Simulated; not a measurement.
# Relativity in ThAs

```xyz
2
Lattice="0.0000 2.9860 2.9860 2.9860 0.0000 2.9860 2.9860 2.9860 0.0000" Properties=species:S:1:pos:R:3 pbc="T T T"
Th    0.0000    0.0000    0.0000
As    2.9860    2.9860    2.9860
```

Atom numbers follow the list: Th1, As2.

The conventional cell has a = 5.972 Å, b = 5.972 Å, c = 5.972 Å, α = 90.00°, β = 90.00°, γ = 90.00°. Around Th (atom 1) lie 6 As at 2.99 Å. Around As (atom 2) lie 6 Th at 2.99 Å.

The cell is COD entry 9008741, as deposited and not checked against the literature; nothing was relaxed.

One fixed cell is solved with PBE by frozen-core PAW under different relativistic treatments. Pressure is positive in compression.

Numerical set-up: a Γ-centred 11×11×11 k mesh, Fermi–Dirac smearing of 0.08 eV, cutoff 420 eV, no spin polarisation.

Problem. One of the runs gave P (GPa) = 2.05, lowest level at Γ above −25 eV, from the valence-band top or, without a gap, the Fermi level (eV) = -17.55. Which setting was it?
A. scalar-relativistic
B. with spin–orbit coupling

Solution. A. The full set:
```tsv
setting	P (GPa)	lowest level at Γ above −25 eV, from the valence-band top or, without a gap, the Fermi level (eV)
scalar-relativistic	2.05	-17.55
with spin–orbit coupling	1.88	-23.29
```

Cost: of two timed runs behind this (inputs of 2 atoms), the shorter took 13 s of wall time and the longer 18 s, on one thread (processor not recorded). The program was a development build.
